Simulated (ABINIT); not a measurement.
# CuO (Tenorite) (C2/c) in ABINIT: a series of runs, part 2 of 2

ABINIT 10.8.3 (patched build).

### 4 Single point, LDA

run.abi reads:

```
# Pseudopotentials
pp_dirpath "./"
pseudos "Cu.upf, O.upf"

# Structure
acell 3*1.0 Angstrom
rprim
     2.3418500000    -1.7113000000     0.0000000000
     2.3418500000     1.7113000000     0.0000000000
    -0.8500274268     0.0000000000     5.0578693947
ntypat 2
znucl 29 8
natom 4
typat 1 1 2 2
xred
     0.5000000000     0.0000000000     0.5000000000
     0.0000000000     0.5000000000     0.0000000000
     0.4184000000     0.5816000000     0.7500000000
     0.5816000000     0.4184000000     0.2500000000
chkprim 0
chksymtnons 0
tolsym 1.0e-6

# Plane-wave basis
ecut 46.0

# k points
kptopt 1
ngkpt 8 8 4
nshiftk 1
shiftk 0.0 0.0 0.0

# Exchange and correlation
ixc 7

# Bands and occupations
nband 30
occopt 3
tsmear 0.05 eV

# SCF cycle
nstep 100
tolvrs 1.0e-10

# Output
iomode 3
prtwf 0
prtden 0
prteig 0
prtebands 0
enunit 2
```

Potentials or basis: PseudoDojo NC SR LDA v0.4.1 standard.

Started as:

```console
$ mpirun --bind-to none -np 4 abinit run.abi > log 2>&1
```

run.abo:

```text
.Version 10.8.3 of ABINIT
 Symmetries : space group C2/c (# 15); Bravais mC (1-face-center monocl.)
================================================================================
 Values of the parameters that define the memory need of the present run
     intxc =       0    ionmov =       0      iscf =       7    lmnmax =       6
     lnmax =       6     mgfft =      60  mpssoang =       3    mqgrid =    3001
     natom =       4  nloc_mem =       1    nspden =       1   nspinor =       1
    nsppol =       1      nsym =       4    n1xccc =    2501    ntypat =       2
    occopt =       3   xclevel =       1
       mpw =        4097          nfft =       77760          nkpt =          78
================================================================================
================================================================================

--------------------------------------------------------------------------------
------------- Echo of variables that govern the present computation ------------
--------------------------------------------------------------------------------
 -outvars: echo values of preprocessed input variables --------
            acell      1.8897261259E+00  1.8897261259E+00  1.8897261259E+00 Bohr
              amu      6.35460000E+01  1.59994000E+01
          chkprim           0
      chksymtnons           0
             ecut      4.60000000E+01 Hartree
           enunit           2
                       outvar_i_n : Printing only first  50 k-points.
              ixc           7
                       outvar_i_n : Printing only first  50 k-points.
         kptrlatt        8    0    0      0    8    0      0    0    4
          kptrlen      3.87681094E+01
            natom           4
            nband          30
            ngfft          36      36      60
             nkpt          78
            nstep         100
             nsym           4
           ntypat           2
                       prtocc : prtvol=0, do not print more k-points.
           occopt           3
           prtden           0
        prtebands           0
           prteig           0
            prtwf           0
            rprim      2.3418500000E+00 -1.7113000000E+00  0.0000000000E+00
                       2.3418500000E+00  1.7113000000E+00  0.0000000000E+00
                      -8.5002742680E-01  0.0000000000E+00  5.0578693947E+00
          spgroup          15
           tolsym      1.00000000E-06
           tolvrs      1.00000000E-10
           tsmear      1.83746611E-03 Hartree
            typat      1  1  2  2
                       outvars : Printing only first  50 k-points.
           xangst      7.4591128660E-01 -8.5565000000E-01  2.5289346973E+00
                       1.1709250000E+00  8.5565000000E-01  0.0000000000E+00
                       1.7043294299E+00  2.7928416000E-01  3.7934020460E+00
                       2.1293431433E+00 -2.7928416000E-01  1.2644673487E+00
            xcart      1.4095680459E+00 -1.6169441596E+00  4.7789939683E+00
                       2.2127275640E+00  1.6169441596E+00  0.0000000000E+00
                       3.2207158508E+00  5.2777057370E-01  7.1684909524E+00
                       4.0238753689E+00 -5.2777057370E-01  2.3894969841E+00
             xred      5.0000000000E-01 -2.7550082882E-17  5.0000000000E-01
                      -9.3324923672E-18  5.0000000000E-01  0.0000000000E+00
                       4.1840000000E-01  5.8160000000E-01  7.5000000000E-01
                       5.8160000000E-01  4.1840000000E-01  2.5000000000E-01
            znucl       29.00000    8.00000

================================================================================

[... 113 lines left out ...]
 reduced coordinates (array xred) for    4 atoms
       0.500000000000     -0.000000000000      0.500000000000
      -0.000000000000      0.500000000000      0.000000000000
       0.418400000000      0.581600000000      0.750000000000
       0.581600000000      0.418400000000      0.250000000000
 rms dE/dt=  1.7954E-02; max dE/dt=  3.1097E-02; dE/dt below (all hartree)
    1       0.000000000000      0.000000000000      0.000000000000
    2       0.000000000000      0.000000000000      0.000000000000
    3      -0.031096668736      0.031096668736      0.000000000000
    4       0.031096668736     -0.031096668736      0.000000000000

 cartesian coordinates (angstrom) at end:
    1      0.74591128660000    -0.85565000000000     2.52893469735000
    2      1.17092500000000     0.85565000000000     0.00000000000000
    3      1.70432942990000     0.27928416000000     3.79340204602500
    4      2.12934314330000    -0.27928416000000     1.26446734867500

 cartesian forces (hartree/bohr) at end:
    1     -0.00000000000000    -0.00000000000000    -0.00000000000000
    2     -0.00000000000000    -0.00000000000000    -0.00000000000000
    3     -0.00000000000000    -0.00961587589502    -0.00000000000000
    4      0.00000000000000     0.00961587589502     0.00000000000000
 frms,max,avg= 3.9256649E-03 9.6158759E-03   0.000E+00  0.000E+00  0.000E+00 h/b

 cartesian forces (eV/Angstrom) at end:
    1     -0.00000000000000    -0.00000000000000    -0.00000000000000
    2     -0.00000000000000    -0.00000000000000    -0.00000000000000
    3     -0.00000000000000    -0.49446821945312    -0.00000000000000
    4      0.00000000000000     0.49446821945312     0.00000000000000
 frms,max,avg= 2.0186581E-01 4.9446822E-01   0.000E+00  0.000E+00  0.000E+00 e/A
 length scales=  1.889726125908  1.889726125908  1.889726125908 bohr
              =  1.000000000000  1.000000000000  1.000000000000 angstroms
 Fermi (or HOMO) energy (hartree) =   0.24205   Average Vxc (hartree)=  -0.47409
 Eigenvalues (hartree) for nkpt=  78  k points:
 kpt#   1, nband= 30, wtk=  0.00391, kpt=  0.0000  0.0000  0.0000 (reduced coord)
  -3.86363   -3.86360   -2.32079   -2.32078   -2.31928   -2.31895   -2.30416   -2.30414
  -0.48143   -0.42976   -0.06284    0.03408    0.04956    0.12049    0.12586    0.12647
   0.13015    0.13428    0.14156    0.14782    0.15613    0.16287    0.16520    0.18356
   0.24984    0.27607    0.30388    0.45889    0.53553    0.72434
      occupation numbers for kpt#   1
   2.00000    2.00000    2.00000    2.00000    2.00000    2.00000    2.00000    2.00000
   2.00000    2.00000    2.00000    2.00000    2.00000    2.00000    2.00000    2.00000
   2.00000    2.00000    2.00000    2.00000    2.00000    2.00000    2.00000    2.00000
   0.02837    0.00000    0.00000    0.00000    0.00000    0.00000
 prteigrs : prtvol=0 or 1, do not print more k-points.

 Fermi (or HOMO) energy (eV) =   6.58642   Average Vxc (eV)= -12.90066
 Eigenvalues (   eV  ) for nkpt=  78  k points:
 kpt#   1, nband= 30, wtk=  0.00391, kpt=  0.0000  0.0000  0.0000 (reduced coord)
-105.13472 -105.13401  -63.15201  -63.15163  -63.11071  -63.10198  -62.69932  -62.69884
 -13.10049  -11.69430   -1.71000    0.92726    1.34855    3.27882    3.42482    3.44155
   3.54163    3.65406    3.85206    4.02250    4.24854    4.43179    4.49545    4.99484
   6.79848    7.51230    8.26888   12.48704   14.57249   19.71033
 prteigrs : prtvol=0 or 1, do not print more k-points.

--- !EnergyTerms
iteration_state     : {dtset: 1, }
comment             : Components of total free energy in Hartree
kinetic             :  1.95800605414111E+02
hartree             :  1.34935533829432E+02
xc                  : -5.41871948513368E+01
Ewald energy        : -2.48584466332425E+02
psp_core            :  1.02471018587614E+01
local_psp           : -3.77556718845897E+02
non_local_psp       : -7.25155709810499E+01
internal            : -4.11860709908404E+02
'-kT*entropy'       : -6.58753578075887E-04
total_energy        : -4.11861368661983E+02
total_energy_eV     : -1.12073187824596E+04
band_energy         : -4.14436179630088E+01
...

 Cartesian components of stress tensor (hartree/bohr^3)
  sigma(1 1)=  3.67225488E-04  sigma(3 2)=  0.00000000E+00
  sigma(2 2)=  1.91483324E-04  sigma(3 1)= -1.39728706E-05
  sigma(3 3)=  4.29856382E-04  sigma(2 1)=  0.00000000E+00

-Cartesian components of stress tensor (GPa)         [Pressure= -9.6949E+00 GPa]
- sigma(1 1)=  1.08041469E+01  sigma(3 2)=  0.00000000E+00
- sigma(2 2)=  5.63363389E+00  sigma(3 1)= -4.11096046E-01
- sigma(3 3)=  1.26468114E+01  sigma(2 1)=  0.00000000E+00

== END DATASET(S) ==============================================================
================================================================================

 -outvars: echo values of variables after computation  --------
            acell      1.8897261259E+00  1.8897261259E+00  1.8897261259E+00 Bohr
           etotal     -4.1186136866E+02
            fcart     -0.0000000000E+00 -0.0000000000E+00 -0.0000000000E+00
                      -0.0000000000E+00 -0.0000000000E+00 -0.0000000000E+00
                      -1.4971855527E-19 -9.6158758950E-03 -8.3433887949E-21
                       1.4971855527E-19  9.6158758950E-03  8.3433887949E-21
            rprim      2.3418500000E+00 -1.7113000000E+00  0.0000000000E+00
                       2.3418500000E+00  1.7113000000E+00  0.0000000000E+00
                      -8.5002742680E-01  0.0000000000E+00  5.0578693947E+00
           strten      3.6722548825E-04  1.9148332378E-04  4.2985638237E-04
                       0.0000000000E+00 -1.3972870583E-05  0.0000000000E+00
           xangst      7.4591128660E-01 -8.5565000000E-01  2.5289346973E+00
                       1.1709250000E+00  8.5565000000E-01  0.0000000000E+00
                       1.7043294299E+00  2.7928416000E-01  3.7934020460E+00
                       2.1293431433E+00 -2.7928416000E-01  1.2644673487E+00
             xred      5.0000000000E-01 -2.7550082882E-17  5.0000000000E-01
                      -9.3324923672E-18  5.0000000000E-01  0.0000000000E+00
                       4.1840000000E-01  5.8160000000E-01  7.5000000000E-01
                       5.8160000000E-01  4.1840000000E-01  2.5000000000E-01
 Calculation completed.
```

Hardware: 4 MPI ranks of Arm Neoverse V2, shared host.

What came out:

```
Free energy                                           : -11207.3188 eV
Pressure                                              : -9.7 GPa
Largest force                                         : 0.494 eV/Å
Band gap on the k mesh                                : none (metal or under the smearing width)
Valence electrons inside the program's atomic spheres : Cu 17.31; O 6.17
```

Forces in eV/Å, atoms in the order of the input:
```
Cu   0.000  0.000  0.000
Cu   0.000  0.000  0.000
O    0.000 -0.494  0.000
O    0.000  0.494  0.000
```

Levels at points of the mesh, in eV from the Fermi level:
```csv
k point,band 22,band 23,band 24,band 25,band 26,band 27,band 28,band 29
"(0.00, 0.00, 0.00)",-2.15,-2.09,-1.59,0.21,0.93,1.68,5.90,7.99
"(0.50, 0.00, 0.00)",-1.53,-1.47,-1.34,-0.03,0.23,4.67,6.16,6.80
"(0.50, 0.50, 0.00)",-2.06,-1.67,-1.14,-0.61,1.05,3.19,6.87,8.33
"(0.00, 0.00, 0.50)",-2.17,-1.47,-1.47,0.21,0.21,3.86,3.86,11.49
"(0.50, 0.00, 0.50)",-2.07,-1.67,-1.53,-0.08,0.74,4.96,6.36,7.88
"(0.50, 0.50, 0.50)",-1.60,-1.23,-1.23,-0.44,-0.44,5.06,5.06,8.80
```

Caveat: the run has no spin polarisation; semilocal functionals often make such compounds metallic where correlation or magnetic order opens a gap, which also shifts bond lengths. With open d or f shells a metallic result of LDA can be an artefact of self-interaction; +U or a hybrid may open a gap.
